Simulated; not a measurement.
Band structure of CsH

```
CELL_PARAMETERS angstrom
3.81841 0.00000 0.00000
0.00000 3.81841 0.00000
0.00000 0.00000 3.81841
ATOMIC_POSITIONS crystal
Cs 0.00000 0.00000 0.00000
H 0.50000 0.50000 0.50000
```

Atom numbers follow the list: Cs1, H2.

Structure from Materials Project entry mp-632319 (possibly hypothetical), not relaxed further.

Theory: DFT, PBE, all-electron LAPW, Dirac equation with spin-orbit coupling.

Numerical set-up: a Γ-centred 8×8×8 k mesh, Fermi–Dirac smearing of 0.01 eV, basis error target 0.5 meV/atom, no spin polarisation.

Points in fractions of the reciprocal vectors of this cell: Γ (0, 0, 0), X (0, 0.5, 0), M (0.5, 0.5, 0), R (0.5, 0.5, 0.5). The path joins them by straight lines in the order Γ–X–M–Γ–R–X–R–M; legs that retrace an earlier one aren't tabulated. Energies are in eV from the top of the valence band.

Q: Metal or insulator at this level of theory?

A: An insulator or semiconductor: gap 2.68 eV, indirect from R (0.5, 0.5, 0.5) to X (0, 0.5, 0).

Q: Tabulate bands 23 to 29, counted from the lowest band of the run, along the path.

A: 
| k (1/Å) | point | band 23 | band 24 | band 25 | band 26 | band 27 | band 28 | band 29 |
| --- | --- | --- | --- | --- | --- | --- | --- | --- |
| 0.00 | Γ | -7.34 | -7.34 | -1.95 | -1.95 | 3.39 | 3.39 | 3.39 |
| 0.16 |  | -7.32 | -7.32 | -1.79 | -1.79 | 3.45 | 3.45 | 3.60 |
| 0.33 |  | -7.28 | -7.28 | -1.40 | -1.40 | 3.61 | 3.61 | 3.89 |
| 0.49 |  | -7.23 | -7.23 | -0.91 | -0.91 | 3.57 | 3.57 | 3.85 |
| 0.66 |  | -7.19 | -7.19 | -0.45 | -0.45 | 2.97 | 2.97 | 4.07 |
| 0.82 | X | -7.17 | -7.17 | -0.24 | -0.24 | 2.68 | 2.68 | 4.17 |
| 0.99 |  | -7.24 | -7.24 | -0.32 | -0.32 | 2.90 | 2.90 | 4.38 |
| 1.15 |  | -7.34 | -7.34 | -0.56 | -0.56 | 3.39 | 3.39 | 5.06 |
| 1.32 |  | -7.38 | -7.38 | -0.86 | -0.86 | 3.87 | 3.87 | 5.57 |
| 1.48 |  | -7.37 | -7.37 | -1.12 | -1.12 | 4.28 | 4.28 | 5.89 |
| 1.65 | M | -7.37 | -7.37 | -1.21 | -1.21 | 4.46 | 4.46 | 6.33 |
| 1.88 |  | -7.38 | -7.38 | -1.03 | -1.03 | 4.10 | 4.10 | 5.88 |
| 2.11 |  | -7.41 | -7.41 | -0.79 | -0.79 | 3.65 | 3.65 | 5.81 |
| 2.34 |  | -7.41 | -7.41 | -1.06 | -1.06 | 3.75 | 3.75 | 4.71 |
| 2.58 |  | -7.37 | -7.37 | -1.65 | -1.65 | 3.57 | 3.57 | 3.75 |
| 2.81 | Γ | -7.34 | -7.34 | -1.95 | -1.95 | 3.39 | 3.39 | 3.39 |
| 3.09 |  | -7.47 | -7.47 | -1.52 | -1.52 | 3.79 | 3.79 | 3.82 |
| 3.38 |  | -7.77 | -7.77 | -0.85 | -0.85 | 4.72 | 4.72 | 4.81 |
| 3.66 |  | -8.09 | -8.09 | -0.66 | -0.66 | 4.14 | 4.14 | 4.14 |
| 3.95 |  | -8.30 | -8.30 | -0.39 | -0.39 | 3.12 | 3.12 | 3.14 |
| 4.23 | R | -8.37 | -8.37 | 0.00 | 0.00 | 2.75 | 2.75 | 2.75 |
| 4.47 |  | -8.29 | -8.29 | -0.31 | -0.31 | 2.94 | 2.94 | 3.13 |
| 4.70 |  | -8.03 | -8.03 | -0.64 | -0.64 | 3.48 | 3.48 | 4.06 |
| 4.93 |  | -7.67 | -7.67 | -0.63 | -0.63 | 4.22 | 4.22 | 4.34 |
| 5.16 |  | -7.32 | -7.32 | -0.39 | -0.39 | 3.15 | 3.15 | 4.56 |
| 5.40 | X | -7.17 | -7.17 | -0.24 | -0.24 | 2.68 | 2.68 | 4.17 |
| 6.56 | R | -8.37 | -8.37 | 0.00 | 0.00 | 2.75 | 2.75 | 2.75 |
| 6.73 |  | -8.31 | -8.31 | -0.19 | -0.19 | 2.93 | 2.93 | 2.96 |
| 6.89 |  | -8.10 | -8.10 | -0.56 | -0.56 | 3.47 | 3.47 | 3.53 |
| 7.05 |  | -7.79 | -7.79 | -0.91 | -0.91 | 4.33 | 4.33 | 4.43 |
| 7.22 |  | -7.49 | -7.49 | -1.14 | -1.14 | 4.85 | 4.85 | 5.45 |
| 7.38 | M | -7.37 | -7.37 | -1.21 | -1.21 | 4.46 | 4.46 | 6.33 |

The run behind this (2 atoms in its input) needed 44 s (wall time) on one thread of Arm Neoverse V1, with a peak memory of 0.37 GiB. Launch command: `dft run input.yaml --threads 1 --pin off --max-ram 2048MiB --backend cpu --events-out ev --progress --plain --runs-dir out`. The host was shared, so the time is rough. The program was a development build.
